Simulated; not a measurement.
# Settings and field gradients in MgBi2O6

Cell: a computed structure from the Materials Project (it need not be an observed phase), atoms as given.

Space group P4_2/mnm (No. 136); a = 4.8547, c = 9.8148 Å.

```
site  Wyckoff  site symmetry       x       y       z
  Mg       2a           m.mm  0.0000  0.0000  0.0000
  Bi       4e           2.mm  0.5000  0.5000  0.8332
  O7       8j            ..m  0.6918  0.6918  0.6648
 O13       4f           m.2m  0.3023  0.3023  0.0000
```

One atom of each set is listed.

Reference run. Computed with an electronic-structure code: DFT, PBE, plane waves and PAW, scalar-relativistic, 420 eV cutoff, Γ-centred 7×7×4 k-points, Fermi–Dirac smearing 0.05 eV.

It gives V_zz (10²¹ V/m²) O13 -12.18 (η 0.74), Bi 11.02 (η 0.95), Mg 0.69 (η 0.57), among others. Each of these runs changes the input as listed (caps on SCF iterations aside):

A. hamiltonian.xc: pbe → r2scan
B. scf.n_extra_bands: not typed → 16; basis.ecutwfc: not typed → 33.1 Ry

Task: How does each run end, and how far do the gradients move?

Result: 

```tsv
run	O13 V_zz (η)	Bi V_zz (η)	Mg V_zz (η)	largest change of a gradient tensor, all atoms	note
A	-12.42 (0.76)	-11.10 (0.99)	0.65 (0.52)	0.37	converged; cutoff taken 500 eV; on Bi the largest value lies along another axis
B	-12.19 (0.74)	11.02 (0.95)	0.70 (0.58)	0.01	converged
```

Run A moves them most, on Bi (V_zz from 11.02 to -11.10); against its own size the tensor moves most on Mg among sites above 0.3 (by 0.04, V_zz from 0.69 to 0.65).

On the reference run: At this cell the principal stresses reach 5 GPa in size with PBE, which can matter for small gradients. The run finds no gap above 0.1 eV (a metal, or nearly one), so the gradients can move by 10 % or more with the k-mesh. Spin–orbit coupling is left out, which by the program's warning shifts gradients at and beside heavy atoms such as Bi by some per cent, and by up to a factor of two. Semilocal functionals make gaps too small and can close them, so the real compound need not be a metal.

Timing: 3 timed runs behind this (inputs of 18 atoms) took 30 to 52 s of wall time each, on one thread of AMD EPYC 9R14 (Zen 4). Launch command: `dft run input.yaml --threads 1 --pin off --max-ram 2560MiB --backend cpu --events-out ev --progress --plain --runs-dir out`. The hosts were shared, and the program was a development build.
